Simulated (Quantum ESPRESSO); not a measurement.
Crystal: AlP.

```
P Al
1.0
     0.00000    2.72550    2.72550
     2.72550    0.00000    2.72550
     2.72550    2.72550    0.00000
P Al
1 1
Direct
  0.75000 0.75000 0.75000
  0.00000 0.00000 0.00000
```

| Property | Result |
| --- | --- |
| Program | Quantum ESPRESSO 7.5 |
| Task | phonons |
| Functional | PBE |
| Potentials or basis | PseudoDojo 0.5 SR PBE stringent |
| Cutoff | 599 eV |
| Density cutoff | 2395 eV |
| k mesh | 6 × 6 × 6, shifted |
| Occupations | fermi-dirac, width 0.05 eV |
| Spin | no spin polarisation |
| Mixing beta | 0.5 |
| Most SCF iterations | 120 |
| SCF threshold | 4e-10 Ry |

The cell and the atoms were relaxed first, to 20.87 Å³/atom (a = 3.894 Å, b = 3.894 Å, c = 3.894 Å, α = 60.00°, β = 60.00°, γ = 60.00°), and the response was taken there.

The first run showed a gap, so the response started from a second, tighter run with fixed occupations.

Task: What is the highest optical frequency at the zone centre, leaving out the macroscopic field of polar modes?

Result: 428 cm⁻¹, a mode of symmetry T2 (IR and Raman). With the field the highest mode lies at 483 cm⁻¹.

Optical modes at Γ, degenerate ones joined, polar ones without the macroscopic field:
```csv
cm⁻¹,components,symmetry,active in,"IR intensity, summed ((D/Å)²/amu)"
428,3,T2,IR and Raman,23.78
```

Zone-centre frequencies without and with the macroscopic field along z (cm⁻¹):
|  | optical modes in rising order |
| --- | --- |
| without | 428 428 428 |
| with the field | 428 428 483 |

Cost: the PBE phonon run behind this took 55 s on one thread of Arm Neoverse V2. The host was shared with other jobs, which can slow a run.
